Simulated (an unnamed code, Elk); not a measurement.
**ZnO: Fourier components of the all-electron density**

```
Zn O
1.0
     3.24940    0.00000    0.00000
    -1.62470    2.81406    0.00000
     0.00000    0.00000    5.20380
Zn O
2 2
Direct
  0.33333 0.66667 0.00000
  0.66667 0.33333 0.50000
  0.33333 0.66667 0.38210
  0.66667 0.33333 0.88210
```

Atoms are numbered in the order listed.

Structure: COD 9004178, as refined from experiment and not relaxed.

Level of theory: DFT, PBE, all-electron APW+lo, Dirac cores, scalar-relativistic bands (Elk 11.2.3 with local patches).

The runs use a Γ-centred 10×10×6 k mesh, Fermi–Dirac smearing of 0.0136 eV, R·Kmax = 8 on the mean sphere radius, lmax = 10, no spin polarisation; the unnamed code's LAPW agrees with Elk's plain run of this crystal within 0.15 eV in the gap (where the two part, Elk's levels and gaps are left out).

|F| is in electrons for the cell listed above (4 atoms), for atoms at rest (no thermal factor, no anomalous dispersion); h k l refer to that cell's reciprocal vectors, one member of each set of equal d and |F|.

| h k l | count | d (Å) | sin θ/λ (1/Å) | F modulus (e) |
| --- | --- | --- | --- | --- |
| 0 0 1 | 2 | 5.2038 | 0.096 | ? |
| 1 0 0 | 6 | 2.8141 | 0.178 | 31.33 |
| 0 0 2 | 2 | 2.6019 | 0.192 | 51.44 |
| 1 -1 -1 | 12 | 2.4753 | 0.202 | ? |
| 1 0 -2 | 12 | 1.9104 | 0.262 | 22.88 |
| 0 0 3 | 2 | 1.7346 | 0.288 | 0.00 |
| 2 -1 0 | 6 | 1.6247 | 0.308 | 48.79 |
| 2 -1 1 | 12 | 1.5509 | 0.322 | 0.00 |
| 1 -1 -3 | 12 | 1.4766 | 0.339 | 37.62 |
| 2 -2 0 | 6 | 1.4070 | 0.355 | ? |
| 1 1 -2 | 12 | 1.3781 | 0.363 | 38.25 |
| 2 -2 1 | 12 | 1.3583 | 0.368 | 27.91 |

Problem. Fill in the row 2 -2 0.

Solution. |F| = 22.18 e.

Problem. Fill in the row 1 -1 -1.

Solution. |F| = 34.96 e.

Problem. Fill in the row 0 0 1.

Solution. |F| = 0.00 e.

Problem. What is F(000)?

Solution. The number of electrons in the cell, 76.

Wall time of the runs with 4 atoms in the input: unnamed code, 92 s on one thread (processor not recorded). Some hosts were shared with other jobs. The unnamed code was a development build.
